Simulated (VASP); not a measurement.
The system is HgS.

```
CELL_PARAMETERS angstrom
0.00000 2.92585 2.92585
2.92585 0.00000 2.92585
2.92585 2.92585 0.00000
ATOMIC_POSITIONS crystal
Hg 0.00000 0.00000 0.00000
S 0.75000 0.75000 0.75000
```

Measurements of this composition are mostly on another form, of space group No. 152.

Base run:

| Quantity | Value |
| --- | --- |
| Program | VASP 6.6.1 |
| Functional | MS2 |
| Potentials or basis | VASP PAW PBE potentials, release 64 (Hg, S) |
| Cutoff | 520 eV |
| k mesh | 8 × 8 × 8 |
| Occupations | fermi-dirac, width 0.05 eV |
| Spin | no spin polarisation |

Its results: pressure 2.5 GPa.

Problem. The run is repeated on the same cell with these changes: functional from MS2 to TPSS. What comes out?

Solution. Pressure 4.9 GPa.

Caveats: the PAW data sets were made with another functional, which shifts forces and pressure a little.

Timing: of two timed runs behind this (inputs of 2 atoms), the shorter needed 1.8 min of wall time and the longer 3 min, on one MPI rank of Intel Xeon Platinum 8488C (Sapphire Rapids). The hosts were shared, so the times are rough.
